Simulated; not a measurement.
# ScAs under pressure

Method: DFT LDA, scalar-relativistic, plane waves, PAW. Settings: 420 eV plane-wave cutoff, Γ-centred 14×14×14 mesh, Fermi-Dirac smearing of 0.15 eV. No spin polarisation. Phonons by linear response, acoustic sum rule imposed.

Relaxed structure:
```
Sc As
1.0
     0.00000    2.67699    2.67699
     2.67699    0.00000    2.67699
     2.67699    2.67699    0.00000
Sc As
1 1
Cartesian
  0.0000 0.0000 0.0000
  2.6770 2.6770 2.6770
```

In a metal, frequencies and elastic constants depend on the k mesh and the smearing, soft modes and shear constants most.

The cell is relaxed again at 5 and 11 and 22 GPa. How do volume, gap and optical modes at Γ (cm⁻¹, counted from the lowest optical one; a degenerate one stands once) change?

## Answers

```
          0 GPa  5 GPa  11 GPa  22 GPa
    V/V0  1.000  0.955   0.912   0.851
gap (eV)   0.00   0.00    0.00    0.00
  mode 1    258    281     305     340
```

Time and hardware: 4 timed runs behind this (LDA phonon) needed 74 s to 2.1 min of wall time each, on one thread (processor not recorded). Launch command: `dft run input.yaml --threads 1 --pin off --max-ram 1228MiB --backend cpu --events-out ev --progress --plain --runs-dir out`. The program was a development build.
